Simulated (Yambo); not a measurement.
**K2Se in Yambo: convergence with bands in self energy**

Crystal: K2Se.

```
Se K
1.0
     0.00000    3.83800    3.83800
     3.83800    0.00000    3.83800
     3.83800    3.83800    0.00000
Se K
1 2
Direct
  0.00000 0.00000 0.00000
  0.75000 0.75000 0.75000
  0.25000 0.25000 0.25000
```

```yaml
Program: Yambo 5.3.0
Task: G0W0 quasiparticle levels
Functional: PBEsol
Potentials_or_basis: PseudoDojo 0.4.1 SR PBEsol standard
Cutoff: 1170 eV
Density_cutoff: 4680 eV
k_mesh: 4 × 4 × 4
Occupations: fixed
Spin: no spin polarisation
k_mesh_of_the_self-consistent_run: 6 × 6 × 6
Random_integration_of_the_Coulomb_term: yes
Direction_of_the_field_or_of_q_to_0: x + y + z
Broadening: 0.1 eV
States_corrected: Γ and the k points of the band edges
Frequency_dependence_of_W: plasmon pole
Terminator_of_the_band_sum_in_the_self-energy: none
Quasiparticle_equation: linearised (Newton)
Imaginary_frequency_of_the_plasmon-pole_fit: 27.2114 eV
Bands_in_the_response: 137
Bands_in_the_self-energy: 37
Cutoff_of_the_response_matrix: 6 Ry
Cutoff_of_exchange_and_Vxc: 86 Ry
Bands_corrected_first_last: "[17, 19]"
```

These are the settings of the first run; the series varies bands in self energy, with any setting tied to it.

```tsv
bands in self energy	quasiparticle gap at the points computed (eV)
37	4.349
57	4.499
137	4.668
```

Not settled before the last step: the quasiparticle gap at the points computed (to 0.05 eV). The tightest run that finished is the yardstick and may itself not be fully converged.

Caveat, for the tightest run too: the potentials hold a filled d shell without the s and p states of that shell, which can shift GW gaps by tenths of an eV, either way; this version prints the column dSc/dw multiplied by 27.2.

Cost: 3 timed runs behind this (inputs of 3 atoms) took 37 to 94 s of wall time each, on one thread of Arm Neoverse V1. The hosts were shared, so the times are rough. The ground-state runs before Yambo's aren't counted.
